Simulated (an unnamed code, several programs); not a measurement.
A 5-atom cell of RbO₃I (R3m) from a materials database, relaxed with PBE in the unnamed code (plane waves, PAW): the symmetry is R3m (No. 160, trigonal); a = 6.483 Å, c = 8.248 Å in the conventional setting, 20.01 Å³ an atom. Rb has 12 O at 3.11–3.60 Å; I has 3 O at 1.84 Å; O has 1 I at 1.84 Å and 4 Rb at 3.11–3.60 Å. The cell was then scaled with its shape and fractional coordinates held, which makes it stiffer than a relaxed compression. Spin-unpolarised throughout; all numbers are computed.

```
V (Å³/atom)  E (meV/atom)
     18.811         18.95
     19.412          4.55
     20.012          0.00
     21.213         14.50
```

(1) Pass a cubic E = c₀ + c₁u + c₂u² + c₃u³, with u = V − 19.862 Å³, through these points.

(2) Where is the minimum, and what bulk modulus follows?

(3) Predict the energy and the pressure at the withheld volume, 20.612 Å³.

Answers

(1) c₀ = 0.30, c₁ = -3.773, c₂ = 12.105, c₃ = -1.1331 (meV and Å³).

(2) dE/du = 0 at u = +0.159, so V₀ = 20.02 Å³. B = V₀ d²E/dV² = 20.02 × (2c₂ + 6c₃u) = 20.02 × 23.126 = 463 meV/Å³, and 1 meV/Å³ is 0.16022 GPa: 74 GPa. A third-order Birch-Murnaghan fit to all five points gives 20.02 Å³ and 73 GPa.

(3) With u = +0.750: E ≈ 3.80 meV and P = −dE/dV ≈ -2.00 GPa. The run gives 3.77 meV and, from its stress, -1.99 GPa.

Time and hardware: 5 of the runs behind this (PBE single point; inputs of 5 atoms) needed 1.8 to 2 s of wall time each (median 2 s), on 2 threads of Arm Neoverse V2. Launch command: `dft run input.yaml --threads 2 --pin off --max-ram 3686MiB --backend cpu --events-out ev --progress --plain --runs-dir out`. The hosts were shared, so the times are rough. The unnamed code was a development build.
